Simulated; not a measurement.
Carriers in BeSe (F-43m)

```
CELL_PARAMETERS angstrom
0.00000 2.58099 2.58099
2.58099 0.00000 2.58099
2.58099 2.58099 0.00000
ATOMIC_POSITIONS crystal
Be 0.00000 0.00000 0.00000
Se 0.75000 0.75000 0.75000
```

Conventional cell: a = 5.162 Å, b = 5.162 Å, c = 5.162 Å, α = 90.00°, β = 90.00°, γ = 90.00°. Be (atom 1) has 4 Se at 2.24 Å as nearest neighbours. Se (atom 2) is surrounded by 4 Be at 2.24 Å.

Computed, not measured; unless marked otherwise by r²SCAN, all-electron LAPW, scalar-relativistic. k mesh 8×8×8, fixed occupations, basis error target 1 meV/atom. The cell was relaxed by PAW under this functional, which moved its volume by +6 % from the database entry's.

Extrema are searched on a 14×14×14 mesh and refined by Newton steps; masses come from band slopes 0.005 Å⁻¹ away, 1/m* = (1/ħ²) d²E/dk², negative for holes (the finite step makes the lightest masses up to about 3 % heavy). k is in units of the reciprocal vectors.

Task: Where are the band edges, and is the gap direct?

Result: The valence maximum lies at Gamma (0.000, 0.000, 0.000) and the conduction minimum at X (0.000, -0.500, -0.500), so the generalised Kohn-Sham gap of 3.124 eV is indirect; the least direct gap on the mesh is 5.038 eV.

Task: What are the electron masses at the edge?

Result: The principal masses are 0.265, 0.265, 0.844 mₑ. One valley has a density-of-states mass (m₁m₂m₃)^(1/3) = 0.39; 3 valleys give N^(2/3) times that, 0.812; the direction-averaged conductivity mass 3/Σ(1/mᵢ) is 0.344 mₑ.

Task: Several bands lie at or near the hole edge, or its surface isn't an ellipsoid. What are the masses by direction?

Result: 

```csv
direction,branch from the edge,its level at the point (eV from the edge),m*/mₑ
100,1,0.000,-0.48
100,2,0.000,-0.48
100,3,0.000,-0.249
110,1,0.000,-3.52
110,2,0.000,-0.48
110,3,0.000,-0.172
111,1,0.000,-1.13
111,2,0.000,-1.13
111,3,0.000,-0.156
11-2,1,0.000,-1.35
11-2,2,0.000,-0.675
11-2,3,0.000,-0.168
```

Task: Along the Cartesian direction 110 the conduction slope is 0.09438 eV·Å one step out. What is it four steps out, and what does that say?

Result: 0.3773 eV·Å, 3.997 times the first; a parabola would give 4, so the band is nearly parabolic here.

Task: What electronic dielectric constant and refractive index follow from the same bands (independent particles)?

Result: ε∞ = (5.76, 5.76, 5.76), so n ≈ √ε∞ = 2.40 (mean over directions) well under the gap and the normal reflectivity is ((n − 1)/(n + 1))² = 0.169. Local fields, left out here, lower ε∞ by several per cent.

Task: What gap does PAW give in the same cell?

Result: 3.125 eV, 1 meV from the LAPW value.

Task: Cells strained by ±0.5 % (all lengths, zz alone, equal engineering shears γ in yz, zx, xy; ions relaxed) give deformation potentials. How do the edge levels move, in eV per unit strain against the centre of the top valence set?

Result: 

| point | k | side | bands | level (eV) | d/dlnV | d/dε_zz | d/dγ | split/ε_zz | split/γ |
| --- | --- | --- | --- | --- | --- | --- | --- | --- | --- |
| Gamma | 0.00 0.00 0.00 | valence | 3 | 0.000 | 0.00 | 0.00 | 0.00* | 5.54 | 11.38 |
| Gamma | 0.00 0.00 0.00 | conduction | 1 | 5.038 | -7.92 | -7.91 | -0.23* | – | – |
| X | 0.00 -0.50 -0.50 | valence | 2 | -2.683 | 3.64 | 1.04 | 0.00* | 1.72 | 12.40 |
| X | 0.00 -0.50 -0.50 | conduction | 1 | 3.124 | 2.07 | -0.32 | 0.00* | – | – |
| X | -0.50 -0.50 0.00 | valence | 2 | -2.683 | 3.64 | 8.85 | 0.00* | 0.00 | 12.40 |
| X | -0.50 -0.50 0.00 | conduction | 1 | 3.124 | 2.07 | 6.85 | 0.00* | – | – |
| L | 0.00 0.50 0.00 | valence | 2 | -1.081 | 1.51 | 1.51 | -2.68 | 9.25 | 4.50 |
| L | 0.00 0.50 0.00 | conduction | 1 | 4.904 | -3.70 | -3.69 | -4.16 | – | – |
| L | 0.50 0.50 0.50 | valence | 2 | -1.081 | 1.51 | 1.51 | 8.03 | 9.25 | 0.00 |
| L | 0.50 0.50 0.50 | conduction | 1 | 4.904 | -3.70 | -3.69 | 12.48 | – | – |

For the triplet at Γ the single level moves against the pair by 3bε_zz and by 3√3 d (γ/2), so b = -1.85 eV and d = -4.38 eV.

Sets with another level within 0.15 eV are left out, since it mixes in under strain; the reference set stays in any case. Entries marked * vanish by symmetry to first order; what they show is the residue of the finite step. These cells use a basis error target of 0.5 meV/atom.

Caveats: no spin-orbit coupling on heavy atoms; semilocal gaps are low, and what follows the gap (onsets, screening, light masses) shifts with it; without spin-orbit coupling, bands that meet at the valence top are not the light and heavy holes of experiment; the frozen-core PAW files of the compared runs were fitted under PBE, their cores solved anew for this functional.

Time and hardware: 12 timed runs behind this (inputs of 2 atoms) took 3.5 to 52 s of wall time each (median 15 s), on one thread of Intel Xeon Platinum 8488C (Sapphire Rapids). Of these: r2SCAN band structure, 37 s. Launch command: `dft run input.yaml --threads 1 --pin off --max-ram 3072MiB --backend cpu --events-out ev --progress --plain --runs-dir out`. The hosts were shared, and the program was a development build.
